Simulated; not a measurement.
# CuAu3: the effect of functional

The system is CuAu3.

```
Au Cu
1.0
    -1.99063    1.99063    4.08210
     1.99063   -1.99063    4.08210
     1.99063    1.99063   -4.08210
Au Cu
3 1
Direct
  0.50000 0.50000 0.00000
  0.25000 0.75000 0.50000
  0.75000 0.25000 0.50000
  0.00000 0.00000 0.00000
```

The cell comes from a database or a generator and needn't be the stable form of this composition.

Alike in all runs:

```yaml
Program: an electronic-structure code
Task: band structure
Potentials_or_basis: all-electron LAPW, scalar-relativistic
Cutoff: 244 eV (chosen from the basis error)
Basis_error_allowed: 0.002 eV/atom
k_mesh: 9 × 9 × 9
Occupations: fermi-dirac, width 0.05 eV
Spin: no spin polarisation
```

Problem. One run gave: pressure -4.5 GPa. Which functional did it use?
A. LDA
B. PBEsol
C. r2SCAN

Solution. B.

| functional | pressure (GPa) |
| --- | --- |
| PBEsol | -4.5 |
| LDA | -9.3 |
| r2SCAN | -0.4 |

Wall time of the runs with 4 atoms in the input: LDA band structure, 60 s; PBEsol band structure, 61 s; r2SCAN band structure, 75 s. They ran on 2 threads of AMD EPYC 7R43 (Zen 3). Each time covers all that its run computed. The hosts were shared with other jobs. The program was a development build.
